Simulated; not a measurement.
# InRh: a sweep of LAPW's plane-wave cutoff

One table from this session's results is given with a row withheld; the runs are named, their logs left out.

Computed with an electronic-structure code (DFT, r2SCAN, all-electron LAPW, scalar-relativistic, unless a step's input says otherwise).

## The structure to begin with

Symmetry: Pm-3m, No. 221, cubic system. The conventional cell has a = 3.210 Å, b = 3.210 Å, c = 3.210 Å, α = 90.00°, β = 90.00°, γ = 90.00°. Around In (site symmetry m-3m) lie 8 Rh at 2.78 Å. Rh (site symmetry m-3m) has 8 In at 2.78 Å as nearest neighbours.

As a file:

```
In Rh
1.0
     3.20968    0.00000    0.00000
     0.00000    3.20968    0.00000
     0.00000    0.00000    3.20968
In Rh
1 1
Cartesian
  0.0000 0.0000 0.0000
  1.6048 1.6048 1.6048
```

The cell is one relaxed in the Materials Project, used as it stands.

Atoms are numbered in the order of the input: In1, Rh2.

The first run:

Contents of input.yaml:

```yaml
crystal:
  lattice:
    - [3.20967535, 0.0, 0.0]
    - [0.0, 3.20967535, 0.0]
    - [0.0, 0.0, 3.20967535]
  atoms:
    - { symbol: In, position: [0.0, 0.0, 0.0] }
    - { symbol: Rh, position: [0.5, 0.5, 0.5] }
kpoints:
  mp_grid: { grid: [11, 11, 11] }
scf:
  occupations: { method: fermi_dirac, width: 0.03 }
hamiltonian:
  xc: r2scan
  pseudopotentials: { kind: all_electron, lapw: { basis_error: 0.00025 } }
output:
  forces: true
  stress: true
  eigenvalues: true
basis:
  ecutwfc: 90
```

Started as:

```console
> dft run input.yaml --threads 1 --pin off --max-ram 2048MiB --backend cpu --events-out ev --progress --plain --runs-dir out
```

Among the steps run: With plane-wave cutoff typed as 90 eV; With plane-wave cutoff typed as 180 eV; With plane-wave cutoff typed as 260 eV; With plane-wave cutoff typed as 500 eV.

One of the session's tables, all rows but one given; the rest of the session is left out.

It belongs to the step «The sweep in one table». 

| cutoff (eV) | pressure (GPa) |
| --- | --- |
| 90 | 3.71 |
| 180 | ? |
| 260 | -0.80 |
| 500 | -0.80 |

**Question.** Estimate the row for cutoff (eV) = 180.

Worked estimate for «pressure (GPa)». A straight line through the neighbours (90, 3.71) and (260, -0.80) gives 3.71 + (-0.80 − 3.71) × (180 − 90) / (260 − 90) = 1.32; a parabola fitted to 3 rows on both sides gives 0.86.

The run gave: pressure (GPa): -0.74. In «pressure (GPa)» the line misses by +2.06 and the parabola by +1.60. Between these rows the values bend or scatter more than so simple an estimate can follow.

Energies are those extrapolated to zero smearing.

Cost: 4 timed runs behind this (inputs of 2 atoms) took 13 to 36 s of wall time each, on one thread (processor not recorded). The program was a development build.
